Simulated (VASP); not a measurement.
# AlP (F-43m) in VASP: notebook

AlP is run at these levels: r2SCAN; tasks: single point.

Program: VASP 6.6.1. These are calculated values, not measurements. Logs are shortened: lines on timing, memory, paths and dates and some standing lists are left out, and cuts for length are marked.

**Experimental background.**

From a printed reference work, data compilation, for a bulk crystal of AlP at 4.2 K: band gap 2.505 eV (indirect).

The results are compared with them further down.

**1. The cell of the first run**

Symmetry: F-43m, No. 216, cubic system. The conventional cell has a = 5.451 Å, b = 5.451 Å, c = 5.451 Å, α = 90.00°, β = 90.00°, γ = 90.00°. Within 3.1 Å of P (site symmetry -43m) lie 4 Al at 2.36 Å. Al (site symmetry -43m) has 4 P at 2.36 Å within 3.1 Å.

**2. Single point, r2SCAN**

The input, POSCAR:

```
AlP
1.0
    0.0000000000      2.7255000000      2.7255000000
    2.7255000000      0.0000000000      2.7255000000
    2.7255000000      2.7255000000      0.0000000000
P Al
1 1
Direct
    0.7500000000      0.7500000000      0.7500000000
    0.0000000000      0.0000000000      0.0000000000
```

The input, INCAR.step1:

```
SYSTEM = AlP
ALGO = Normal ; EDIFF = 1E-5
ENCUT = 550 ; GGA = PE
GGA_COMPAT = .False. ; ISMEAR = -1
LASPH = .True. ; LCHARG = .False.
LREAL = .False. ; LWAVE = .True.
NBANDS = 11 ; NELM = 120
PREC = Accurate ; SIGMA = 0.05
```

The input, INCAR.step2:

```
SYSTEM = AlP
ALGO = Normal ; EDIFF = 1E-6
ENCUT = 550 ; GGA_COMPAT = .False.
ISIF = 2 ; ISMEAR = -1
ISTART = 1 ; LASPH = .True.
LCHARG = .False. ; LMIXTAU = .True.
LREAL = .False. ; LWAVE = .False.
METAGGA = R2SCAN ; NBANDS = 11
NELM = 120 ; PREC = Accurate
SIGMA = 0.05
```

The input, KPOINTS:

```
k-points
0
Gamma
  8 8 8
  0 0 0
```

Potentials or basis: VASP PAW PBE potentials, release 64 (P, Al).

The run is started by

```console
> cat potpaw_PBE.64/P/POTCAR potpaw_PBE.64/Al/POTCAR > POTCAR
> cp INCAR.step1 INCAR
> mpirun -np 1 vasp_std > vasp.out
> cp INCAR.step2 INCAR
> mpirun -np 1 vasp_std > vasp.out
```

OUTCAR:

```text
SYSTEM = AlP
   EDIFF = 1E-6
   ENCUT = 550
   ISIF = 2
   ISMEAR = -1
   ISTART = 1
   LASPH = .True.
   LREAL = .False.
   METAGGA = R2SCAN
   NELM = 120
   PREC = Accurate

 ion  position               nearest neighbor table
   1  0.750  0.750  0.750-   2 2.36   2 2.36   2 2.36   2 2.36
   2  0.000  0.000  0.000-   1 2.36   1 2.36   1 2.36   1 2.36

  LATTYP: Found a face centered cubic cell.
 ALAT       =     5.4510000000

  Lattice vectors:

 A1 = (   0.0000000000,   2.7255000000,   2.7255000000)
 A2 = (   2.7255000000,   0.0000000000,   2.7255000000)
 A3 = (   2.7255000000,   2.7255000000,   0.0000000000)

Analysis of symmetry for initial positions (statically):
=====================================================================
 Subroutine PRICEL returns:
 Original cell was already a primitive cell.

 Routine SETGRP: Setting up the symmetry group for a
 face centered cubic supercell.

 Subroutine GETGRP returns: Found 24 space group operations
 (whereof 24 operations were pure point group operations)
 out of a pool of 48 trial point group operations.

The static configuration has the point symmetry T_d .

Analysis of symmetry for dynamics (positions and initial velocities):
=====================================================================
 Subroutine PRICEL returns:
 Original cell was already a primitive cell.

 Routine SETGRP: Setting up the symmetry group for a
 face centered cubic supercell.

 Subroutine GETGRP returns: Found 24 space group operations
 (whereof 24 operations were pure point group operations)
 out of a pool of 48 trial point group operations.

The dynamic configuration has the point symmetry T_d .

 Subroutine INISYM returns: Found 24 space group operations
 (whereof 24 operations are pure point group operations),
 and found     1 'primitive' translations

----------------------------------------------------------------------------------------

                                     Primitive cell

  volume of cell :      40.4919

  direct lattice vectors                    reciprocal lattice vectors
     0.000000000  2.725500000  2.725500000    -0.183452578  0.183452578  0.183452578
     2.725500000  0.000000000  2.725500000     0.183452578 -0.183452578  0.183452578
     2.725500000  2.725500000  0.000000000     0.183452578  0.183452578 -0.183452578

  length of vectors
     3.854439064  3.854439064  3.854439064     0.317749185  0.317749185  0.317749185

  position of ions in fractional coordinates (direct lattice)
     0.750000000  0.750000000  0.750000000
     0.000000000  0.000000000  0.000000000

  ion indices of the primitive-cell ions
   primitive index   ion index
                 1           1
[... 85 lines left out ...]
   NUPDOWN=      -1.0000    fix difference up-down
   EMIN   =  10.00;   EMAX   =-10.00  energy-range for DOS
   EFERMI =   0.00;   METHOD = LEGACY
   ISMEAR =    -1;   SIGMA  =   0.05  broadening in eV -4-tet -1-fermi 0-gaus
   EFERMI_NEDOS =   21; number of points for ismear=-14 and -15
   IALGO  =     38    algorithm
   IMIX   =      4    mixing-type and parameters
     AMIX     =   0.40;   BMIX     =  1.00
     AMIX_MAG =   1.60;   BMIX_MAG =  1.00
  volume/ion in A,a.u.               =      20.25       136.63
  Fermi-wavevector in a.u.,A,eV,Ry     =   0.953488  1.801831 12.369596  0.909140
  Thomas-Fermi vector in A             =   2.082148
   LORBIT       =      0    0 simple, 1 ext, 2 COOP (PROOUT), +10 PAW based schemes
   METAGGA = R2SCAN    functional components
   LHFCALC =     F    Hartree Fock is set to
   AEXX    =    0.0000 exact exchange contribution
   IVDW    =     0    specifies the selected vdW correction
   LEPSILON=     F    determine dielectric tensor
   LRPA    =     F    only Hartree local field effects (RPA)
 non-spin polarized calculation
  energy-cutoff  :      550.00
  volume of cell :       40.49
 maximum number of plane-waves:      1243
 NGX is ok and might be reduce to    30
   NGX = 15   NGY = 15   NGZ = 15

 number of electron       7.9999999 magnetization

 Free energy of the ion-electron system (eV)
  ---------------------------------------------------
  ext. energy  EPLUGINS =         0.00000000
  ---------------------------------------------------
  free energy    TOTEN  =       -17.20798443 eV

  energy without entropy =      -17.20798443  energy(sigma->0) =      -17.20798443

 E-fermi :   5.4188     XC(G=0):  -9.6504

 val. band max:        4.4525588817   @ k =   0.0000   0.0000   0.0000
 cond. band min:       6.3533906370   @ k =   0.5000   0.5000   0.0000
 fundamental gap:      1.9008317553
 Fermi energy:         5.4187741416

 k-point     1 :       0.0000    0.0000    0.0000
  band No.  band energies     occupation
      1      -7.5656      2.00000
      2       4.4526      2.00000
      3       4.4526      2.00000
      4       4.4526      2.00000
      5       8.5014      0.00000
      6       9.4366      0.00000
      7       9.4366      0.00000
      8       9.4366      0.00000
      9      13.7685      0.00000
     10      13.7685      0.00000
     11      15.6917      0.00000
[... 309 lines left out ...]
 k-point    24 :      -0.3750    0.2500    0.1250
  band No.  band energies     occupation
      1      -5.4797      2.00000
      2      -0.8589      2.00000
      3       1.7920      2.00000
      4       2.9181      2.00000
      5       8.8249      0.00000
      6       9.4638      0.00000
      7      11.9039      0.00000
      8      12.7589      0.00000
      9      14.1694      0.00000
     10      16.7102      0.00000
     11      18.0638      0.00000

 [... further k-points ...]

------------------------ aborting loop because EDIFF is reached ----------------------------------------

  FORCE on cell =-STRESS in cart. coord.  units (eV):
  Direction    XX          YY          ZZ          XY          YZ          ZX
  --------------------------------------------------------------------------------------
  -------------------------------------------------------------------------------------
  Total        0.2785331      0.2785331      0.2785331      0.0000000      0.0000000      0.0000000
  in kB       11.0209462     11.0209462     11.0209462      0.0000000      0.0000000      0.0000000
  external PRESSURE =      11.0209462 kB  Pullay stress =       0.0000000 kB

 VOLUME and BASIS-vectors are now :
 -----------------------------------------------------------------------------
  energy-cutoff  :      550.00
  volume of cell :       40.49
      direct lattice vectors                 reciprocal lattice vectors
     0.000000000  2.725500000  2.725500000    -0.183452578  0.183452578  0.183452578
     2.725500000  0.000000000  2.725500000     0.183452578 -0.183452578  0.183452578
     2.725500000  2.725500000  0.000000000     0.183452578  0.183452578 -0.183452578

 POSITION                                       TOTAL-FORCE (eV/Angst)
 -----------------------------------------------------------------------------------
      4.08825      4.08825      4.08825         0.000000      0.000000     -0.000000
      0.00000      0.00000      0.00000        -0.000000     -0.000000      0.000000
 -----------------------------------------------------------------------------------
    total drift:                                0.000000      0.000000      0.000000

  FREE ENERGIE OF THE ION-ELECTRON SYSTEM (eV)
  ---------------------------------------------------
  free  energy   TOTEN  =       -17.2079844277 eV

  energy  without entropy=      -17.2079844276  energy(sigma->0) =      -17.20798443
```

OSZICAR.step1:

```text
N       E                     dE             d eps       ncg     rms          rms(c)
DAV:   1     0.119820372052E+02    0.11982E+02   -0.30825E+03   638   0.569E+02
DAV:   2    -0.973863424471E+01   -0.21721E+02   -0.20466E+02   784   0.919E+01
DAV:   3    -0.107117177556E+02   -0.97308E+00   -0.97072E+00   813   0.184E+01
DAV:   4    -0.107190410508E+02   -0.73233E-02   -0.73223E-02   747   0.187E+00
DAV:   5    -0.107191680117E+02   -0.12696E-03   -0.12696E-03   812   0.243E-01    0.454E+00
DAV:   6    -0.104102129306E+02    0.30896E+00   -0.61101E-01   716   0.291E+00    0.289E+00
DAV:   7    -0.103664636114E+02    0.43749E-01   -0.22208E-01   776   0.192E+00    0.145E+00
DAV:   8    -0.103668665302E+02   -0.40292E-03   -0.15467E-02   748   0.609E-01    0.235E-01
DAV:   9    -0.103667694437E+02    0.97086E-04   -0.75577E-04   737   0.150E-01    0.921E-02
DAV:  10    -0.103669211119E+02   -0.15167E-03   -0.21812E-04   713   0.780E-02    0.106E-02
DAV:  11    -0.103669271795E+02   -0.60676E-05   -0.24007E-05   804   0.231E-02
   1 F= -.10366927E+02 E0= -.10366927E+02  d E =-.375235E-08
```

It took 2.2 min on 1 thread of Intel Xeon 8259CL, shared host; peak memory 0.17 GiB.

Results:

```yaml
Free_energy: -17.2080 eV
Pressure: 1.1 GPa
Band_gap_on_the_k_mesh: 1.90 eV (least direct gap 4.05 eV)
```

Levels at points of the mesh, in eV from the valence-band top:
```tsv
k point	band 2	band 3	band 4	band 5	band 6	band 7
(0.00, 0.00, 0.00)	0.00	0.00	0.00	4.05	4.98	4.98
(0.50, 0.00, 0.00)	-5.69	-0.79	-0.79	3.35	5.22	5.22
(0.50, 0.50, 0.00)	-5.45	-2.19	-2.19	1.90	2.85	12.04
```

Caveat: the PAW data sets were made with another functional, which shifts forces and pressure a little. r2SCAN opens gaps a little over a GGA but as a rule still falls short of measured ones.

**3. Single point, r2SCAN**

This run uses another cell than the first one, of 20.65 Å³/atom.

The input, POSCAR:

```
AlP
1.0
    0.0000000000      2.7435501949      2.7435501949
    2.7435501949      0.0000000000      2.7435501949
    2.7435501949      2.7435501949      0.0000000000
P Al
1 1
Direct
    0.7500000000      0.7500000000      0.7500000000
    0.0000000000      0.0000000000      0.0000000000
```

The input, INCAR.step1:

```
  ALGO = Normal
  EDIFF = 1E-5
  ENCUT = 550
  GGA = PE
  GGA_COMPAT = F
  ISMEAR = -1
  LASPH = T
  LCHARG = F
  LREAL = F
  LWAVE = T
  NBANDS = 11
  NELM = 120
  PREC = Accurate
  SIGMA = 0.05
```

The input, INCAR.step2:

```
  ALGO = Normal
  EDIFF = 1E-6
  ENCUT = 550
  GGA_COMPAT = F
  ISIF = 2
  ISMEAR = -1
  ISTART = 1
  LASPH = T
  LCHARG = F
  LMIXTAU = T
  LREAL = F
  LWAVE = F
  METAGGA = R2SCAN
  NBANDS = 11
  NELM = 120
  PREC = Accurate
  SIGMA = 0.05
```

The input, KPOINTS:

```
k-points
0
Gamma
  8 8 8
```

Potentials or basis: VASP PAW PBE potentials, release 64 (P, Al).

The run is started by

```console
> cat potpaw_PBE.64/P/POTCAR potpaw_PBE.64/Al/POTCAR > POTCAR
> cp INCAR.step1 INCAR
> mpirun -np 1 vasp_std > vasp.out
> cp INCAR.step2 INCAR
> mpirun -np 1 vasp_std > vasp.out
```

Run time: 2.1 min. Hardware: 1 thread of Intel Xeon 8259CL, shared host; peak memory 0.17 GiB.

It converged, with:

```
Free energy            : -17.2089 eV
Pressure               : -0.7 GPa
Band gap on the k mesh : 1.94 eV (least direct gap 3.87 eV)
```

Levels at points of the mesh, in eV from the valence-band top:
| k point | band 1 | band 2 | band 3 | band 4 | band 5 | band 6 | band 7 | band 8 | band 9 |
| --- | --- | --- | --- | --- | --- | --- | --- | --- | --- |
| (0.00, 0.00, 0.00) | -11.90 | 0.00 | 0.00 | 0.00 | 3.87 | 4.95 | 4.95 | 4.95 | 9.29 |
| (0.50, 0.00, 0.00) | -10.19 | -5.60 | -0.78 | -0.78 | 3.27 | 5.22 | 5.22 | 8.90 | 12.12 |
| (0.50, 0.50, 0.00) | -9.52 | -5.38 | -2.15 | -2.15 | 1.94 | 2.85 | 11.86 | 11.86 | 12.70 |

Caveat: the PAW data sets were made with another functional, which shifts forces and pressure a little.

**4. Single point, r2SCAN**

This run uses another cell than the first one, of 21.06 Å³/atom.

The input, POSCAR:

```
AlP
1.0
    0.0000000000      2.7613659551      2.7613659551
    2.7613659551      0.0000000000      2.7613659551
    2.7613659551      2.7613659551      0.0000000000
P Al
1 1
Direct
    0.7500000000      0.7500000000      0.7500000000
    0.0000000000      0.0000000000      0.0000000000
```

The input, INCAR.step1:

```
SYSTEM = AlP
PREC = Accurate ; ENCUT = 550
ISMEAR = -1 ; SIGMA = 0.05
LREAL = .False. ; LASPH = .True.
NELM = 120 ; NBANDS = 11
GGA = PE ; ALGO = Normal
EDIFF = 1E-5 ; LWAVE = .True.
LCHARG = .False. ; GGA_COMPAT = .False.
```

The input, INCAR.step2:

```
SYSTEM = AlP
PREC = Accurate ; ENCUT = 550
EDIFF = 1E-6 ; ISMEAR = -1
SIGMA = 0.05 ; LREAL = .False.
LASPH = .True. ; NELM = 120
ALGO = Normal ; ISIF = 2
LWAVE = .False. ; LCHARG = .False.
METAGGA = R2SCAN ; LMIXTAU = .True.
NBANDS = 11 ; ISTART = 1
GGA_COMPAT = .False.
```

The input, KPOINTS:

```
regular mesh
0
Gamma
  8 8 8
  0 0 0
```

The run is started by

```console
> cat potpaw_PBE.64/P/POTCAR potpaw_PBE.64/Al/POTCAR > POTCAR
> cp INCAR.step1 INCAR
> mpirun -np 1 vasp_std > vasp.out
> cp INCAR.step2 INCAR
> mpirun -np 1 vasp_std > vasp.out
```

Run time: 1.8 min. Hardware: 1 thread of Intel Xeon 8259CL, shared host; peak memory 0.17 GiB.

Results (log left out):

- Free energy: -17.2010 eV
- Pressure: -2.4 GPa
- Band gap on the k mesh: 1.97 eV (least direct gap 3.69 eV)

Levels at points of the mesh, in eV from the valence-band top:
| k point | band 2 | band 3 | band 4 | band 5 | band 6 | band 7 |
| --- | --- | --- | --- | --- | --- | --- |
| (0.00, 0.00, 0.00) | 0.00 | 0.00 | 0.00 | 3.69 | 4.92 | 4.92 |
| (0.50, 0.00, 0.00) | -5.52 | -0.77 | -0.77 | 3.19 | 5.21 | 5.21 |
| (0.50, 0.50, 0.00) | -5.32 | -2.11 | -2.11 | 1.97 | 2.85 | 11.68 |

Caveat: the PAW data sets were made with another functional, which shifts forces and pressure a little.

**5. Overview**

| cell | gap on the mesh (eV) | pressure (GPa) |
| --- | --- | --- |
| a = 3.854 Å, angles 60.0°, 2 atoms | 1.90 | 1.1 |
| a = 3.880 Å, angles 60.0°, 2 atoms | 1.94 | -0.7 |
| a = 3.905 Å, angles 60.0°, 2 atoms | 1.97 | -2.4 |

Alike in all rows: task single point; level r2SCAN; potentials or basis VASP PAW PBE potentials, release 64 (P, Al); no spin polarisation; k mesh 8 × 8 × 8; cutoff (eV) 550; smearing fermi-dirac 0.05 eV.

Caveats: the PAW data sets were made with another functional, which shifts forces and pressure a little.

Total energies depend on the potentials used, so only differences within one code and one set of settings carry meaning.

**6. Comparison with measurements**

Step 3. Measured gap of AlP: 2.505 eV (indirect; 4.2 K; a printed reference work, data compilation). This calculation gives 1.94 eV (-0.57 eV). The value is that of r2SCAN on a finite k mesh, which can miss the band edges, without temperature or zero-point motion.
